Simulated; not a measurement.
**TiSi: scans of the energy surface**

The task, for TiSi: map the energy as every Si atom is pushed off its site and measure how stiffly atom 1 (Ti) is held.

Method: DFT r2SCAN, scalar-relativistic, plane waves, PAW.

2 further runs of the same task are left out: 2 set aside as unsound or not needed. Runs told in other sessions of the task aren't counted.

### 1 The starting structure

Symmetry: Cmmm, No. 65, orthorhombic system. The conventional cell has a = 3.626 Å, b = 4.168 Å, c = 3.808 Å, α = 90.00°, β = 90.00°, γ = 90.00°. Ti (site symmetry mmm) is surrounded by 8 Si at 2.63 to 2.82 Å and 4 Ti at 2.76 Å. Si (site symmetry mmm) has 8 Ti at 2.63 to 2.82 Å and 4 Si at 2.76 Å in its first shell of neighbours.

As a file:

```
CELL_PARAMETERS angstrom
3.62650 0.00000 0.00000
0.00000 7.61547 0.00000
0.00000 0.00000 4.16785
ATOMIC_POSITIONS crystal
Ti 0.00000 0.50000 0.05076
Ti 0.50000 0.50000 0.55075
Ti 0.50000 0.00000 0.55075
Ti 0.00000 0.00000 0.05075
Si 0.00000 0.75000 0.55075
Si 0.00000 0.25000 0.55075
Si 0.50000 0.25000 0.05075
Si 0.50000 0.75000 0.05075
```

This cell was relaxed beforehand with the same method: volume 14.39 Å³/atom, gap on the mesh none (metal).

### 2 The reference cell

Reference values: F = -12578.0638 eV; pressure 0.06 GPa; largest force 0.000 eV/Å; gap on the mesh none (metal). It was computed beforehand with the settings of the runs below.

### 3 Next: shifting one sublattice

Every Si atom is moved by x along the Cartesian unit vector (-0.690, -0.724, 0.000); the cell and all other atoms stay fixed. Forces below are components along that vector, summed over the moved atoms.

### 4 At x = -0.200 Å

input.yaml

```yaml
crystal:
  lattice:
    - [3.6264976859, 0.0, 0.0]
    - [0.0, 7.6154738009, 0.0]
    - [0.0, 0.0, 4.1678530543]
  atoms:
    - { symbol: Ti, position: [0.0, 0.5, 0.05075] }
    - { symbol: Ti, position: [0.5, 0.5, 0.55075] }
    - { symbol: Ti, position: [0.5, 0.0, 0.55075] }
    - { symbol: Ti, position: [0.0, 0.0, 0.05075] }
    - { symbol: Si, position: [0.0380346752, 0.7690173376, 0.55075] }
    - { symbol: Si, position: [0.0380346752, 0.2690173376, 0.55075] }
    - { symbol: Si, position: [0.5380346752, 0.2690173376, 0.05075] }
    - { symbol: Si, position: [0.5380346752, 0.7690173376, 0.05075] }
basis:
  ecutwfc: 500
kpoints:
  mp_grid: { grid: [12, 6, 10] }
hamiltonian:
  xc: r2scan
scf:
  occupations: { method: gaussian, width: 0.15 }
output:
  forces: true
  stress: true
  eigenvalues: true
```

Started as:

```sh
> dft run input.yaml --threads 2 --pin off --max-ram 5120MiB --backend cpu --events-out ev --progress --plain --runs-dir out
```

The log of the run (excerpt; [...] marks lines left out):

```text
Warning: RAYON_NUM_THREADS=2 ignored (pool sized by the plan → 2); use --threads N
[...]
Pseudopotentials: kind: paw
Pseudopotential: Ti, paw, valence charge 12, recommended cutoff 500 eV (meta_gga), Ti.paw
Pseudopotential: Si, paw, valence charge 4, recommended cutoff 500 eV (meta_gga), Si.paw
Functional definition: r2SCAN
[...]
Crystal: 8 atoms, lattice volume = 115.106 Å³
Basis set: ecut = 500 eV, 2933 PW (Γ), exchange–correlation on 108×240×128 points (64 copies of the dense FFT grid, shifted against one another)
Bands: 40, of which v1, the nominal top of the filled ones, is band 32 counted from 1 (31 counted from 0)
Symmetry: 8 space group operations
Space group: Cm (ITA 8), of the structure as read, at distance tolerance 4.9e-5 Å
k-points: 228 of 720 (time reversal used)
[...]
SCF iter   1: F=—  HF=-12577.262900 eV  |F-HF|=—  |Δ(HF+E_count)|=         —  Δρ=1.31e-2  dr2=1.80e-1  dr2_τ=9.74e-2  ethr=1.77e-3  ⟨swp⟩=5.9  Hψ=38163  notcnv=0
[...]
SCF iter   7: F=-12577.438253 eV  HF=-12577.438253 eV  |F-HF|=1.68e-9  |Δ(HF+E_count)|=   7.11e-8  Δρ=3.99e-6  dr2=1.68e-8  dr2_τ=1.00e-9  ethr=1.56e-10  ⟨swp⟩=9.3  Hψ=36604  notcnv=0
[...]
SCF converged after 7 iterations
Free energy (F): -12577.438253 eV
[...]
E sigma→0 (E₀):  -12577.418236 eV
Entropy (-TS):   -0.040035 eV (-5.004 meV/atom)
Fermi energy:    13.704427 eV
[...]
--- Forces (eV/Å), atoms counted from 1 ---
  atom   1  Ti     0.94685465     1.34303626    -0.00000000
  atom   2  Ti     0.94685465     1.34303626     0.00000000
  atom   3  Ti     0.94685465     1.34303626     0.00000000
  atom   4  Ti     0.94685465     1.34303626    -0.00000000
  atom   5  Si    -0.94685584    -1.34305658     0.00000000
  atom   6  Si    -0.94685584    -1.34305658     0.00000000
  atom   7  Si    -0.94685584    -1.34305658    -0.00000000
  atom   8  Si    -0.94685584    -1.34305658     0.00000000
[...]
--- Stress (GPa, compression-positive) ---
        3.141551       3.210968      -0.000000
        3.210969       3.940299      -0.000000
       -0.000000       0.000000       1.000192
  P = ⅓ Tr σ = 2.6940 GPa (26.940 kbar)
--- Band table (eV; the first three rows and the last of 228) ---
[...]
```

It took 44 s on 2 threads of Intel Xeon 6975P-C (Granite Rapids), shared host; peak memory 1.3 GiB.

### 5 Point x = 0.150 Å

Changes to input.yaml since step 4:

```diff
@@ -10,6 +10,6 @@
     - { symbol: Ti, position: [0.0, 0.0, 0.05075] }
-    - { symbol: Si, position: [0.0380346752, 0.7690173376, 0.55075] }
-    - { symbol: Si, position: [0.0380346752, 0.2690173376, 0.55075] }
-    - { symbol: Si, position: [0.5380346752, 0.2690173376, 0.05075] }
-    - { symbol: Si, position: [0.5380346752, 0.7690173376, 0.05075] }
+    - { symbol: Si, position: [-0.0285260064, 0.7357369968, 0.55075] }
+    - { symbol: Si, position: [-0.0285260064, 0.2357369968, 0.55075] }
+    - { symbol: Si, position: [0.4714739936, 0.2357369968, 0.05075] }
+    - { symbol: Si, position: [0.4714739936, 0.7357369968, 0.05075] }
 basis:
```

Started as:

```sh
> dft run input.yaml --threads 2 --pin off --max-ram 5120MiB --backend cpu --events-out ev --progress --plain --runs-dir out
```

The log of the run (excerpt; [...] marks lines left out):

```text
Warning: RAYON_NUM_THREADS=2 ignored (pool sized by the plan → 2); use --threads N
[...]
[... 4 set-up lines as earlier in the session ...]
[...]
Crystal: 8 atoms, lattice volume = 115.106 Å³
Basis set: ecut = 500 eV, 2933 PW (Γ), exchange–correlation on 108×240×128 points (64 copies of the dense FFT grid, shifted against one another)
Bands: 40, of which v1, the nominal top of the filled ones, is band 32 counted from 1 (31 counted from 0)
[... 2 set-up lines as earlier in the session ...]
k-points: 228 of 720 (time reversal used)
[...]
SCF converged after 7 iterations
Free energy (F): -12577.718021 eV
[...]
E sigma→0 (E₀):  -12577.697203 eV
Entropy (-TS):   -0.041636 eV (-5.205 meV/atom)
Fermi energy:    13.708029 eV
[...]
--- Forces (eV/Å), atoms counted from 1 ---
  atom   1  Ti    -0.68636729    -0.97412322    -0.00000000
  atom   2  Ti    -0.68636729    -0.97412322     0.00000000
  atom   3  Ti    -0.68636729    -0.97412322     0.00000000
  atom   4  Ti    -0.68636729    -0.97412322     0.00000000
  atom   5  Si     0.68636941     0.97413630     0.00000000
  atom   6  Si     0.68636941     0.97413630    -0.00000000
  atom   7  Si     0.68636941     0.97413630     0.00000000
  atom   8  Si     0.68636941     0.97413630    -0.00000000
[...]
--- Stress (GPa, compression-positive) ---
        1.777107       1.788565       0.000000
        1.788567       2.224941       0.000000
        0.000000       0.000000       0.577964
  P = ⅓ Tr σ = 1.5267 GPa (15.267 kbar)
--- Band table (eV; the first three rows and the last of 228) ---
[...]
```

Wall time 44 s (2 threads of Intel Xeon 6975P-C (Granite Rapids), shared host); peak memory 1.3 GiB.

### 6 x = -0.100 Å

Changes to input.yaml since step 5:

```diff
@@ -10,6 +10,6 @@
     - { symbol: Ti, position: [0.0, 0.0, 0.05075] }
-    - { symbol: Si, position: [-0.0285260064, 0.7357369968, 0.55075] }
-    - { symbol: Si, position: [-0.0285260064, 0.2357369968, 0.55075] }
-    - { symbol: Si, position: [0.4714739936, 0.2357369968, 0.05075] }
-    - { symbol: Si, position: [0.4714739936, 0.7357369968, 0.05075] }
+    - { symbol: Si, position: [0.0190173376, 0.7595086688, 0.55075] }
+    - { symbol: Si, position: [0.0190173376, 0.2595086688, 0.55075] }
+    - { symbol: Si, position: [0.5190173376, 0.2595086688, 0.05075] }
+    - { symbol: Si, position: [0.5190173376, 0.7595086688, 0.05075] }
 basis:
```

Started as:

```sh
> dft run input.yaml --threads 2 --pin off --max-ram 5120MiB --backend cpu --events-out ev --progress --plain --runs-dir out
```

The log of the run (excerpt; [...] marks lines left out):

```text
[...]
SCF converged after 7 iterations
Free energy (F): -12577.912067 eV
[...]
E sigma→0 (E₀):  -12577.890305 eV
Entropy (-TS):   -0.043524 eV (-5.441 meV/atom)
Fermi energy:    13.710673 eV
[...]
--- Forces (eV/Å), atoms counted from 1 ---
  atom   1  Ti     0.44638252     0.63341646    -0.00000000
  atom   2  Ti     0.44638252     0.63341646     0.00000000
  atom   3  Ti     0.44638252     0.63341646     0.00000000
  atom   4  Ti     0.44638252     0.63341646    -0.00000000
  atom   5  Si    -0.44638446    -0.63342383    -0.00000000
  atom   6  Si    -0.44638446    -0.63342383    -0.00000000
  atom   7  Si    -0.44638446    -0.63342383     0.00000000
  atom   8  Si    -0.44638446    -0.63342383    -0.00000000
[...]
--- Stress (GPa, compression-positive) ---
        0.822513       0.789620       0.000000
        0.789621       1.013126       0.000000
        0.000000      -0.000000       0.289862
  P = ⅓ Tr σ = 0.7085 GPa (7.085 kbar)
--- Band table (eV; the first three rows and the last of 228) ---
[...]
```

Wall time 44 s (2 threads of Intel Xeon 6975P-C (Granite Rapids), shared host); peak memory 1.3 GiB.

### 7 At x = 0.050 Å

Changes to input.yaml since step 6:

```diff
@@ -10,6 +10,6 @@
     - { symbol: Ti, position: [0.0, 0.0, 0.05075] }
-    - { symbol: Si, position: [0.0190173376, 0.7595086688, 0.55075] }
-    - { symbol: Si, position: [0.0190173376, 0.2595086688, 0.55075] }
-    - { symbol: Si, position: [0.5190173376, 0.2595086688, 0.05075] }
-    - { symbol: Si, position: [0.5190173376, 0.7595086688, 0.05075] }
+    - { symbol: Si, position: [-0.0095086688, 0.7452456656, 0.55075] }
+    - { symbol: Si, position: [-0.0095086688, 0.2452456656, 0.55075] }
+    - { symbol: Si, position: [0.4904913312, 0.2452456656, 0.05075] }
+    - { symbol: Si, position: [0.4904913312, 0.7452456656, 0.05075] }
 basis:
```

Started as:

```sh
> dft run input.yaml --threads 2 --pin off --max-ram 5120MiB --backend cpu --events-out ev --progress --plain --runs-dir out
```

The log of the run (excerpt; [...] marks lines left out):

```text
Warning: RAYON_NUM_THREADS=2 ignored (pool sized by the plan → 2); use --threads N
[...]
[... 4 set-up lines as earlier in the session ...]
[...]
Crystal: 8 atoms, lattice volume = 115.106 Å³
Basis set: ecut = 500 eV, 2933 PW (Γ), exchange–correlation on 108×240×128 points (64 copies of the dense FFT grid, shifted against one another)
Bands: 40, of which v1, the nominal top of the filled ones, is band 32 counted from 1 (31 counted from 0)
[... 2 set-up lines as earlier in the session ...]
k-points: 228 of 720 (time reversal used)
[...]
SCF converged after 7 iterations
Free energy (F): -12578.026187 eV
[...]
E sigma→0 (E₀):  -12578.003741 eV
Entropy (-TS):   -0.044891 eV (-5.611 meV/atom)
Fermi energy:    13.712084 eV
[...]
--- Forces (eV/Å), atoms counted from 1 ---
  atom   1  Ti    -0.21985751    -0.31197379     0.00000000
  atom   2  Ti    -0.21985751    -0.31197379     0.00000000
  atom   3  Ti    -0.21985751    -0.31197379     0.00000000
  atom   4  Ti    -0.21985751    -0.31197379    -0.00000000
  atom   5  Si     0.21985859     0.31197714     0.00000000
  atom   6  Si     0.21985859     0.31197714     0.00000000
  atom   7  Si     0.21985859     0.31197714     0.00000000
  atom   8  Si     0.21985859     0.31197714     0.00000000
[...]
--- Stress (GPa, compression-positive) ---
        0.258062       0.196648      -0.000000
        0.196649       0.287527       0.000000
        0.000000       0.000000       0.124832
  P = ⅓ Tr σ = 0.2235 GPa (2.235 kbar)
--- Band table (eV; the first three rows and the last of 228) ---
[...]
```

Run time: 44 s. Hardware: 2 threads of Intel Xeon 6975P-C (Granite Rapids), shared host; peak memory 1.3 GiB.

### 8 Results of the scan

The scan, with free energies counted from the undisturbed cell:

| x (Å) | ΔE (meV/cell) | force on the moved atoms (eV/Å) | pressure (GPa) |
| --- | --- | --- | --- |
| -0.200 | 625.6 | 6.502 | 2.7 |
| -0.100 | 151.8 | 3.066 | 0.7 |
| 0.000 | 0.0 | 0.000 | 0.1 |
| 0.050 | 37.7 | -1.510 | 0.2 |
| 0.150 | 345.8 | -4.715 | 1.5 |

### 9 Next: moving one atom along a line

Atom 1 (Ti) is moved by x along the Cartesian unit vector (1.000, 0.000, 0.000); the cell and all other atoms stay fixed. Forces below are components along that vector, summed over the moved atoms. In a periodic cell its images move with it.

### 10 At x = -0.100 Å

input.yaml

```yaml
crystal:
  lattice:
    - [3.6264976859, 0.0, 0.0]
    - [0.0, 7.6154738009, 0.0]
    - [0.0, 0.0, 4.1678530543]
  atoms:
    - { symbol: Ti, position: [-0.0275748142, 0.5, 0.05075] }
    - { symbol: Ti, position: [0.5, 0.5, 0.55075] }
    - { symbol: Ti, position: [0.5, 0.0, 0.55075] }
    - { symbol: Ti, position: [0.0, 0.0, 0.05075] }
    - { symbol: Si, position: [0.0, 0.75, 0.55075] }
    - { symbol: Si, position: [0.0, 0.25, 0.55075] }
    - { symbol: Si, position: [0.5, 0.25, 0.05075] }
    - { symbol: Si, position: [0.5, 0.75, 0.05075] }
basis:
  ecutwfc: 500
kpoints:
  mp_grid: { grid: [12, 6, 10] }
hamiltonian:
  xc: r2scan
scf:
  occupations: { method: gaussian, width: 0.15 }
output:
  forces: true
  stress: true
  eigenvalues: true
```

Started as:

```sh
> dft run input.yaml --threads 2 --pin off --max-ram 5120MiB --backend cpu --events-out ev --progress --plain --runs-dir out
```

The log of the run (excerpt; [...] marks lines left out):

```text
Warning: RAYON_NUM_THREADS=2 ignored (pool sized by the plan → 2); use --threads N
[...]
[... 4 set-up lines as earlier in the session ...]
[...]
Crystal: 8 atoms, lattice volume = 115.106 Å³
Basis set: ecut = 500 eV, 2933 PW (Γ), exchange–correlation on 108×240×128 points (64 copies of the dense FFT grid, shifted against one another)
Bands: 40, of which v1, the nominal top of the filled ones, is band 32 counted from 1 (31 counted from 0)
Symmetry: 4 space group operations
Space group: Pmm2 (ITA 25), of the structure as read, at distance tolerance 4.9e-5 Å
k-points: 168 of 720 (time reversal used)
[...]
SCF converged after 9 iterations
Free energy (F): -12578.003757 eV
[...]
E sigma→0 (E₀):  -12577.980758 eV
Entropy (-TS):   -0.046000 eV (-5.750 meV/atom)
Fermi energy:    13.709465 eV
[...]
--- Forces (eV/Å), atoms counted from 1 ---
  atom   1  Ti     1.20183891     0.00000000     0.00000000
  atom   2  Ti    -0.53308365     0.00000000     0.00000000
  atom   3  Ti     0.00478938     0.00000000     0.00000000
  atom   4  Ti    -0.03543438     0.00000000     0.00000000
  atom   5  Si    -0.03082919     0.00492484     0.00000000
  atom   6  Si    -0.03082919    -0.00492484     0.00000000
  atom   7  Si    -0.28823866    -0.04186622     0.00000000
  atom   8  Si    -0.28823866     0.04186622     0.00000000
[...]
--- Stress (GPa, compression-positive) ---
        0.313562       0.000000       0.000000
        0.000000       0.300751       0.000000
        0.000000       0.000000       0.331900
  P = ⅓ Tr σ = 0.3154 GPa (3.154 kbar)
--- Band table (eV; the first three rows and the last of 168) ---
[...]
```

Run time: 39 s. Hardware: 2 threads of Intel Xeon 6975P-C (Granite Rapids), shared host; peak memory 1.1 GiB.

### 11 At x = 0.080 Å

Changes to input.yaml since step 10:

```diff
@@ -6,3 +6,3 @@
   atoms:
-    - { symbol: Ti, position: [-0.0275748142, 0.5, 0.05075] }
+    - { symbol: Ti, position: [0.0220598514, 0.5, 0.05075] }
     - { symbol: Ti, position: [0.5, 0.5, 0.55075] }
```

Started as:

```sh
> dft run input.yaml --threads 2 --pin off --max-ram 5120MiB --backend cpu --events-out ev --progress --plain --runs-dir out
```

The log of the run (excerpt; [...] marks lines left out):

```text
Warning: RAYON_NUM_THREADS=2 ignored (pool sized by the plan → 2); use --threads N
[...]
[... 4 set-up lines as earlier in the session ...]
[...]
Crystal: 8 atoms, lattice volume = 115.106 Å³
Basis set: ecut = 500 eV, 2933 PW (Γ), exchange–correlation on 108×240×128 points (64 copies of the dense FFT grid, shifted against one another)
Bands: 40, of which v1, the nominal top of the filled ones, is band 32 counted from 1 (31 counted from 0)
[... 2 set-up lines as earlier in the session ...]
k-points: 168 of 720 (time reversal used)
[...]
SCF converged after 9 iterations
Free energy (F): -12578.025390 eV
[...]
E sigma→0 (E₀):  -12578.002500 eV
Entropy (-TS):   -0.045778 eV (-5.722 meV/atom)
Fermi energy:    13.710583 eV
[...]
--- Forces (eV/Å), atoms counted from 1 ---
  atom   1  Ti    -0.96144786     0.00000000     0.00000000
  atom   2  Ti     0.42745395     0.00000000     0.00000000
  atom   3  Ti    -0.00470979     0.00000000     0.00000000
  atom   4  Ti     0.02926195     0.00000000     0.00000000
  atom   5  Si     0.02463735     0.00317260     0.00000000
  atom   6  Si     0.02463735    -0.00317260     0.00000000
  atom   7  Si     0.23007687    -0.02669830     0.00000000
  atom   8  Si     0.23007687     0.02669830     0.00000000
[...]
--- Stress (GPa, compression-positive) ---
        0.226738       0.000000       0.000000
        0.000000       0.208609       0.000000
        0.000000       0.000000       0.239241
  P = ⅓ Tr σ = 0.2249 GPa (2.249 kbar)
--- Band table (eV; the first three rows and the last of 168) ---
[...]
```

Wall time 38 s (2 threads of Intel Xeon 6975P-C (Granite Rapids), shared host); peak memory 1.1 GiB.

### 12 At x = -0.060 Å

Changes to input.yaml since step 11:

```diff
@@ -6,3 +6,3 @@
   atoms:
-    - { symbol: Ti, position: [0.0220598514, 0.5, 0.05075] }
+    - { symbol: Ti, position: [-0.0165448885, 0.5, 0.05075] }
     - { symbol: Ti, position: [0.5, 0.5, 0.55075] }
@@ -26 +26,5 @@
   eigenvalues: true
+  write_density: true
+  write_potential: true
+  elf: true
+  volumetric_format: npy
```

Started as:

```sh
> dft run input.yaml --threads 2 --pin off --max-ram 5120MiB --backend cpu --events-out ev --progress --plain --runs-dir out
```

The log of the run (excerpt; [...] marks lines left out):

```text
Warning: RAYON_NUM_THREADS=2 ignored (pool sized by the plan → 2); use --threads N
[...]
[... 4 set-up lines as earlier in the session ...]
[...]
Crystal: 8 atoms, lattice volume = 115.106 Å³
Basis set: ecut = 500 eV, 2933 PW (Γ), exchange–correlation on 108×240×128 points (64 copies of the dense FFT grid, shifted against one another)
Bands: 40, of which v1, the nominal top of the filled ones, is band 32 counted from 1 (31 counted from 0)
[... 2 set-up lines as earlier in the session ...]
k-points: 168 of 720 (time reversal used)
[...]
SCF converged after 9 iterations
Free energy (F): -12578.042214 eV
[...]
E sigma→0 (E₀):  -12578.019414 eV
Entropy (-TS):   -0.045600 eV (-5.700 meV/atom)
Fermi energy:    13.711418 eV
[...]
--- Forces (eV/Å), atoms counted from 1 ---
  atom   1  Ti     0.72104365     0.00000000     0.00000000
  atom   2  Ti    -0.32117933     0.00000000     0.00000000
  atom   3  Ti     0.00403795     0.00000000     0.00000000
  atom   4  Ti    -0.02248384     0.00000000     0.00000000
  atom   5  Si    -0.01846816     0.00183608     0.00000000
  atom   6  Si    -0.01846816    -0.00183608     0.00000000
  atom   7  Si    -0.17225255    -0.01500112     0.00000000
  atom   8  Si    -0.17225255     0.01500112     0.00000000
[...]
--- Stress (GPa, compression-positive) ---
        0.158881       0.000000       0.000000
        0.000000       0.136986       0.000000
        0.000000       0.000000       0.166427
  P = ⅓ Tr σ = 0.1541 GPa (1.541 kbar)
--- Band table (eV; the first three rows and the last of 168) ---
[...]
```

Run time: 46 s. Hardware: 2 threads of Intel Xeon 6975P-C (Granite Rapids), shared host; peak memory 1.1 GiB.

Density in a lattice plane of the grid's cell (edges 7.62 and 4.17 Å, at 0.000 of the third edge), which holds Ti and Si.

Ten even steps from ' ' (0.08 e/Å³) to '@' (9.59 e/Å³):
```
--..                  ..::..                  ..
                                                
                                                
                                                
                                                
                                                
                                                
--::                  ::--::                  ::
@@##::              ::##@@##::              ::##
@@##::              ::##@@##::              ::##
```
Columns run along the first of these edges and rows up along the second, over one cell in 24 and 10 even steps from the bottom left corner. Atoms in the plane (fractional): Ti at (0.50, 0.05), Ti at (0.00, 0.05), Si at (0.75, 0.55), Si at (0.25, 0.55).

ELF in the same plane.

Ten even steps from '0' (0.08) to '9' (0.82):
```
651013331015651013331015
001355555310001355555310
236885358863236885358863
458972337985458973327985
358972337985458973327985
236885358863236885358863
001355555310001355555310
651013331015651013331015
046002320165156102320064
046002320165156102320064
```
Columns run along the first of these edges and rows up along the second, over one cell in 24 and 10 even steps from the bottom left corner. Atoms in the plane (fractional): Ti at (0.50, 0.05), Ti at (0.00, 0.05), Si at (0.75, 0.55), Si at (0.25, 0.55).

Both are smooth fields of the valence electrons: close to the nuclei they are not physical.

Outside the cores ELF peaks at 0.83 beside Si, off the lines to its neighbours, 0.9 Å from Si.

### 13 Results of the scan

All points in order; energies are free energies above the reference cell:

| x (Å) | ΔE (meV/cell) | force on the moved atoms (eV/Å) | pressure (GPa) |
| --- | --- | --- | --- |
| -0.100 | 60.1 | 1.202 | 0.3 |
| -0.060 | 21.6 | 0.721 | 0.2 |
| 0.000 | 0.0 | 0.000 | 0.1 |
| 0.080 | 38.5 | -0.961 | 0.2 |

### 14 Results

| quantity | value |
| --- | --- |
| force constant along x, from the points at -0.100, 0 and 0.050 Å (shifting one sublattice) | 30.36 eV/Å² for the 4 moved atoms together |
| force constant along x, from the points at -0.060, 0 and 0.080 Å (moving one atom along a line) | 12.02 eV/Å² |

Shifting one sublattice: near the site the force constant is 30.36 eV/Å² for the 4 atoms together, 7.59 on average. The undisturbed cell stays the lowest of the sampled points. Moving one atom along a line: near the site the force constant is 12.02 eV/Å²; for the mass of Ti against a rigid frame that is a vibration of about 261 cm⁻¹.
